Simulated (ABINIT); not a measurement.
A run of ABINIT 10.8.3 (patched build) is set up as follows.

File run.abi:

```
pp_dirpath "./"
pseudos "Ba.upf, O.upf"

acell 4.3259028849 4.3259028849 4.3259028849 Angstrom
rprim
    -0.4393996006     0.4393996006     0.7834896183
     0.4393996006    -0.4393996006     0.7834896183
     0.4393996006     0.4393996006    -0.7834896183
ntypat 2
znucl 56 8
natom 3
typat 1 2 2
xred
     0.0000000000     0.0000000000     0.0000000000
     0.6093000000     0.6093000000     0.0000000000
     0.3907000000     0.3907000000     0.0000000000

ecut 35.0

kptopt 1
ngkpt 8 8 8
nshiftk 1
shiftk 0.0 0.0 0.0

ixc 11

nband 15
occopt 3
tsmear 0.00183747

nstep 100
tolvrs 1.0e-10

iomode 3
prtwf 0
prtden 0
prteig 0
prtebands 0
```

Potentials or basis: PseudoDojo NC SR PBE v0.4.1 standard.

Run with:

```sh
$ mpirun --bind-to none -np 4 abinit run.abi > log 2>&1
```

(1) Estimate the largest force.

(2) Predict the band gap on the k mesh.

## Answers

(1) 0.095 eV/Å.

(2) 2.21 eV, direct.

Caveat: this release of the barium file is off; spin-orbit coupling is left out, which moves the levels of the heavy elements.

Cost: the PBE single point behind this (3 atoms in its input) needed 30 s of wall time on 4 MPI ranks of Arm Neoverse V2. The host was shared with other jobs, which can slow a run.
